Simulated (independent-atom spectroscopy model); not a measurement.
# Photoelectron survey of KTiPSe₅

Material: KTiPSe₅, density 3.691 g/cm³ (from a DFT-relaxed cell). Peak areas are calculated for a homogeneous solid (computed cross sections, dipole angular factors, TPP-2M paths, tabulated binding energies of the elements, no chemical shifts). The TPP-2M gap parameter is set to 0, which shortens the paths if the solid is an insulator. The tabulated P 2p energy lies about 5 eV above that of elemental phosphorus, near the values of phosphates. Listed are full shells bound by more than 14 eV, with kinetic energy above 150 eV and area above 1 % of the strongest (a doublet is listed only if both partners pass the cuts on binding and kinetic energy, and then whole if its stronger partner passes 1 %); Auger lines and the 2s levels of N, O and F are left out, and shallow levels are bands in real solids.

Conditions: photon energy 1253.6 eV, 45° between source and analyser.

Peaks as binding energy (eV) (assignment, relative intensity): 18.3 (K 3p, 3.1), 32.6 (Ti 3p, 6.6), 34.8 (K 3s, 1.9), 54.6 (Se 3d5/2, 63.0), 55.5 (Se 3d3/2, 43.1), 58.7 (Ti 3s, 3.1), 135.3 (P 2p3/2, 6.8), 136.2 (P 2p1/2, 3.5), 160.7 (Se 3p3/2, 100.0), 166.5 (Se 3p1/2, 51.5), 189.3 (P 2s, 7.3), 229.6 (Se 3s, 40.2), 294.6 (K 2p3/2, 18.8), 297.3 (K 2p1/2, 9.6), 378.6 (K 2s, 11.9), 453.8 (Ti 2p3/2, 30.9), 460.2 (Ti 2p1/2, 15.8), 560.9 (Ti 2s, 13.8).

Task: How do the shares of the listed intensity compare with the atomic fractions?

Result: Se: 69.1 % of the intensity, 62.5 % of the atoms; Ti: 16.3 % of the intensity, 12.5 % of the atoms; K: 10.5 % of the intensity, 12.5 % of the atoms; P: 4.1 % of the intensity, 12.5 % of the atoms. Subshell cross sections and mean free paths differ from peak to peak.
